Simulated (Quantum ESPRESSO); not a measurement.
ZnO (zincite): dielectric tensor and Born charges under several settings

```
Zn O
1.0
     3.24931    0.00000    0.00000
    -1.62465    2.81398    0.00000
     0.00000    0.00000    5.20571
Zn O
2 2
Direct
  0.66667 0.33333 0.00000
  0.33333 0.66667 0.50000
  0.33333 0.66667 0.87901
  0.66667 0.33333 0.37901
```

All runs used Quantum ESPRESSO 7.5; potentials PseudoDojo 0.4.1 SR LDA standard; given cell; no spin polarisation; cutoff 1143 eV; occupations smeared at first, fixed for the response.

```tsv
level	k mesh (s: shifted)	ε∞ (diagonal)	Born charge of atom 1 (e)	sum of the Born charges (e)
LDA	4 × 4 × 2s	5.45, 5.45, 4.15	2.12	-0.14
LDA	6 × 6 × 4s	5.79, 5.79, 4.57	2.14	-0.02
LDA	8 × 8 × 4s	5.29, 5.29, 4.70	2.13	0.00
LDA	10 × 10 × 6s	?	?	?
```

**Question.** What stands in the row left open?

**Answer.** ε∞ 5.33, 5.33, 4.96; Born charge of atom 1 2.13 e; sum of the Born charges 0.00 e.

Caveats: some runs use coarse meshes.

For the row left open. Caveat: the mesh is thin for the dielectric tensor, Born charges and intensities, which usually come out too large.

Cost: 4 timed runs behind this (inputs of 4 atoms) took 4 to 40 min of wall time each, on one thread of Intel Xeon at 2.5 GHz (Skylake/Cascade Lake). The hosts were shared, so the times are rough.
